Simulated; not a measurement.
EuMg2Bi2:

```xyz
5
Lattice="4.7716 0.0000 0.0000 -2.3858 4.1323 0.0000 0.0000 0.0000 7.8365" Properties=species:S:1:pos:R:3 pbc="T T T"
Bi    0.0000    2.7549    5.8780
Bi    2.3858    1.3774    1.9585
Eu    0.0000    0.0000    0.0000
Mg    0.0000    2.7549    2.9183
Mg    2.3858    1.3774    4.9182
```

Base run:

```yaml
Program: an electronic-structure code
Functional: PBE
Potentials_or_basis: built-in PAW
Cutoff: "420 eV (not typed: the program's choice for these potentials)"
k_mesh: 7 × 7 × 4
Occupations: gaussian, width 0.014 eV
Spin: collinear spin, ferromagnetic start
Starting_moments: "[0.0, 0.0, 7.0, 0.0, 0.0] μB"
```

Its results: band gap on the k mesh none (metal or under the smearing width); pressure 1.2 GPa; net moment 7.00 μB per cell; site moments Bi -0.02; Eu +6.89; Mg -0.01 μB; largest force 0.178 eV/Å.

The run is repeated on the same cell with these changes: functional from PBE to r2SCAN; cutoff from 420 eV (not typed: the program's choice for these potentials) to 500 eV (not typed: the program's choice for these potentials); occupations from gaussian, width 0.014 eV to fermi-dirac, width 0.05 eV. What comes out?

Band gap on the k mesh 0.20 eV, indirect (least direct gap 0.33 eV); pressure 0.5 GPa; net moment 7.00 μB per cell; site moments Bi -0.02; Eu +6.95; Mg -0.01 μB; largest force 0.035 eV/Å.

Caveats: without U or exact exchange the f levels are misplaced, which can close gaps and shift moments and volumes; spin-orbit coupling is left out, which moves the levels of the heavy elements (some runs); the magnetic or orbital state may not be the lowest (some runs); the k mesh misses the band edges, so the gap on the mesh is wider than the one along the path (some runs); spin-orbit coupling is left out, which as a rule narrows the gap of such compounds by several tenths of an eV (some runs); the PAW data sets come from PBE, with cores solved anew for the run's functional, which leaves a small shift of forces and pressure (some runs).

Wall-clock times with 5 atoms in the input: PBE single point, 11 s on 2 threads of Intel Xeon Platinum 8488C (Sapphire Rapids); r2SCAN band structure, 48 s on 2 threads of Intel Xeon 6975P-C (Granite Rapids). Launch command: `dft run input.yaml --threads 2 --pin off --max-ram 5632MiB --backend cpu --events-out ev --progress --plain --runs-dir out`. Each time covers all that its run computed. The hosts were shared, and the program was a development build.
